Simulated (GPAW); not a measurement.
# Al: relaxation of cell and atoms with PBEsol

Al:

```xyz
4
Lattice="2.8271 0.0000 0.0000 -1.4135 2.4483 0.0000 0.0000 0.0000 9.1860" Properties=species:S:1:pos:R:3 pbc="T T T"
Al    1.4135    0.8161    6.8895
Al    0.0000    0.0000    4.5930
Al    0.0000    1.6322    2.2965
Al    0.0000    0.0000    0.0000
```

This isn't the form of Al at room conditions, which is fcc.

```
Program             : GPAW 26.7.0
Task                : relaxation of cell and atoms
Functional          : PBEsol
Potentials or basis : PAW data sets generated in the run's folder for this functional
Cutoff              : 600 eV
Basis               : pw
k mesh              : 9 × 9 × 3
Occupations         : fermi-dirac, width 0.05 eV
Spin                : no spin polarisation
Maxiter             : 150
Optimizer           : BFGS
Fmax                : 0.02 eV/Å
Max steps           : 60
Convergence         : density=1e-05 forces=0.0001
```

```json
{
  "Relaxed volume": "16.25 Å³/atom",
  "Relaxed cell": "a = 2.828 Å, b = 2.828 Å, c = 9.381 Å, α = 90.00°, β = 90.00°, γ = 120.00°",
  "Space group after relaxing (to 0.05 Å)": "P6_3/mmc (No. 194)",
  "Energy gained by relaxing": "5.0 meV/atom",
  "Ionic steps": "6",
  "Pressure after relaxing": "0.0 GPa",
  "Band gap on the k mesh": "none (metal or under the smearing width)"
}
```

Stress tensor (GPa, compression positive):
```
-0.03  0.00  0.00
 0.00 -0.03  0.00
 0.00  0.00  0.11
```

The path:
| step | energy change (eV) | largest force (eV/Å) | pressure (GPa) | volume (Å³) |
| --- | --- | --- | --- | --- |
| 1 | 0.0000 | 0.0000 | 1.78 | 63.58 |
| 2 | -0.0025 | 0.0000 | 1.61 | 63.70 |
| 3 | -0.0193 | 0.0000 | -0.49 | 65.39 |
| 4 | -0.0194 | 0.0000 | -0.26 | 65.20 |
| 5 | -0.0195 | 0.0000 | -0.22 | 65.16 |
| 6 | -0.0199 | 0.0000 | 0.02 | 64.98 |

Final structure:
```xyz
4
Lattice="2.8283 0.0000 0.0000 -1.4141 2.4493 0.0000 0.0000 0.0000 9.3806" Properties=species:S:1:pos:R:3 pbc="T T T"
Al    1.4141    0.8164    7.0354
Al    0.0000    0.0000    4.6903
Al    0.0000    1.6329    2.3451
Al    0.0000    0.0000    0.0000
```

Levels at points of the mesh, in eV from the Fermi level:
```csv
k point,band 2,band 3,band 4,band 5,band 6,band 7,band 8,band 9,band 10,band 11
"(0.00, 0.00, 0.00)",-9.49,-9.49,-4.66,-4.51,3.26,3.27,11.10,11.10,11.26,11.26
```

Run time: 79 s on 1 thread of Arm Neoverse V2, on a shared host, peak memory 0.23 GiB.

Caveat: the real-space grid changes only in steps as the cell moves.
